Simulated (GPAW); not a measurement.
Runs of GPAW 26.7.0 on NbRh. It takes space group P4/mmm (No. 123, tetragonal). The conventional cell has a = 2.842 Å, b = 2.842 Å, c = 3.809 Å, α = 90.00°, β = 90.00°, γ = 90.00°. Around Rh (site symmetry 4/mmm) lie 8 Nb at 2.77 Å and 4 Rh at 2.84 Å. Nb (site symmetry 4/mmm) is surrounded by 8 Rh at 2.77 Å and 4 Nb at 2.84 Å. 

| task | level | potentials or basis | cell | smearing | eigensolver | band path | band points | optimizer | fmax | gap on the mesh (eV) | pressure (GPa) |
| --- | --- | --- | --- | --- | --- | --- | --- | --- | --- | --- | --- |
| single point | PBE | GPAW PAW data sets (gpaw-data 1.2.1), pw | as given | gaussian 0.014 eV | - | - | - | - | - | none | 7.3 |
| single point | PBE | GPAW PAW data sets (gpaw-data 1.2.1), pw | as given | gaussian 0.012 eV | - | - | - | - | - | none | 7.3 |
| band structure | BLYP | PAW data sets generated in the run's folder for this functional, pw | as given | fermi-dirac 0.05 eV | davidson | GXMGZRAZ,XR,MA | 80 | - | - | - | (a) |
| single point | PBEsol | PAW data sets generated in the run's folder for this functional, pw | as given | gaussian 0.02 eV | - | - | - | - | - | none | -0.8 |
| relaxation of cell and atoms | BLYP | PAW data sets generated in the run's folder for this functional, pw | relaxed | fermi-dirac 0.05 eV | davidson | - | - | BFGS | 0.05 eV/Å | none | -0.3 |
| single point | PBE | GPAW PAW data sets (gpaw-data 1.2.1), pw | as given | gaussian 0.013 eV | - | - | - | - | - | none | 7.3 |

Alike in all rows: no spin polarisation; k mesh 9 × 9 × 7; cutoff (eV) 600.

Task: Estimate the missing entries.

Result: (a) 16.7.

Caveats: so large a pressure means that the cell lies far from this level's equilibrium, or that cutoff or potentials fall short (some runs); the real-space grid changes only in steps as the cell moves (some runs).

A k mesh can miss the band edges, and the runs leave out spin-orbit coupling on Nb, Rh.

A gap of «none» marks a metal or a gap under the smearing width.

Wall time of the runs with 2 atoms in the input: PBE single point (3 runs), 32 s each; PBEsol single point, 36 s; BLYP band structure, 57 s; BLYP cell relaxation, 2.5 min. They ran on one thread of Arm Neoverse V2. This isn't a like-for-like benchmark. The hosts were shared, so the times are rough.
